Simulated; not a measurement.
Runs of the program on NbC (Niobocarbide). The structure is cubic, space group Fm-3m (No. 225). Conventional cell: a = 4.469 Å, b = 4.469 Å, c = 4.469 Å, α = 90.00°, β = 90.00°, γ = 90.00°. Nb (site symmetry m-3m) is surrounded by 6 C at 2.23 Å. C (site symmetry m-3m) has 6 Nb at 2.23 Å as nearest neighbours.

```csv
task,level,spin,cell,k mesh,atoms under strain,points for each segment of the path,mesh quality,gap on the mesh (eV),pressure (GPa)
relaxation of cell and atoms,HSE03,off,relaxed,5 × 5 × 5,-,-,coarse,none,0.0
elastic constants,LDA,off,as given,7 × 7 × 7,relaxed,-,not flagged,none,-8.9
band structure,HSEsol,off,as given,5 × 5 × 5,-,4,coarse,none,-8.3
band structure,HSE03,off,as given,5 × 5 × 5,-,4,coarse,none,-3.2
single point,HSE06,"SOC, no magnetisation",as given,4 × 4 × 4,-,-,coarse,none,(a)
```

Alike in all rows: potentials or basis built-in PAW; cutoff (eV) 420; smearing fermi-dirac 0.05 eV.

Task: Estimate the missing entries.

Result: (a) -2.3.

Caveats: some runs use coarse meshes; the PAW data sets come from PBE, with cores solved anew for the run's functional, which leaves a small shift of forces and pressure; the thresholds are loose for stress (some runs); the plane-wave basis is chosen anew once the cell has moved, so the energies of steps on either side of that aren't comparable (some runs); the cell is more than 3 GPa from zero pressure, which shifts response properties (some runs); elastic constants of metals need much finer meshes, so these are rough (some runs).

A k mesh can miss the band edges, and rows without SOC leave out spin-orbit coupling on Nb.

A gap of «none» marks a metal or a gap under the smearing width.

Runs at the PBE level aren't shown here.

Wall-clock times with 2 atoms in the input: LDA elastic-constant run, 2.9 s; HSE03 cell relaxation, 18 s; HSE06 single point with spin-orbit coupling, 21 s; HSEsol band structure, 51 s; HSE03 band structure, 63 s. They ran on 2 threads of Arm Neoverse V1 or Arm Neoverse V2. Launch command: `dft run input.yaml --threads 2 --pin off --max-ram 5632MiB --backend cpu --events-out ev --progress --plain --runs-dir out`. This isn't a like-for-like benchmark. The hosts were shared, so the times are rough. The program was a development build.
